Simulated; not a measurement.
(001) slab cut from the bulk of WN$_{2}$, R-3m (No. 166); the slab's formula is WN2:

```xyz
9
Lattice="3.0178 0.0000 0.0000 -1.5089 2.6135 0.0000 0.0000 0.0000 31.0760" Properties=species:S:1:pos:R:3 pbc="T T T"
N     1.5089    0.8712    7.5000
N     0.0000    0.0000   11.1258
W     1.5089    0.8712   12.1655
N     0.0000    1.7423   13.2052
N     1.5089    0.8712   16.8311
W     0.0000    1.7423   17.8708
N     0.0000    0.0000   18.9105
N     0.0000    1.7423   22.5363
W     0.0000    0.0000   23.5760
```

Theory: DFT PBE, scalar-relativistic, plane waves, PAW. Cutoff 420 eV; k points 12×12×1 on the computed 9-atom cell (Γ-centred); Gaussian smearing, width 0.05 eV; no spin polarisation. A dipole correction removes the field between periodic images along c.

Problem. What forces act on the atoms?

Solution.
```csv
atom,Fx (eV/Å),Fy (eV/Å),Fz (eV/Å)
N1,0.000,0.000,0.005
N2,0.000,0.000,0.060
W3,0.000,0.000,-0.118
N4,0.000,0.000,0.051
N5,0.000,0.000,0.052
W6,0.000,0.000,-0.124
N7,0.000,0.000,0.077
N8,0.000,0.000,1.374
W9,0.000,0.000,-1.377
```

Spin–orbit coupling is left out, which can shift energies with elements as heavy as these.

Cost: 1 run of about 1.4 core-minutes, on Oxide Virtual Turin-like Processor (Zen 5) (shared hosts).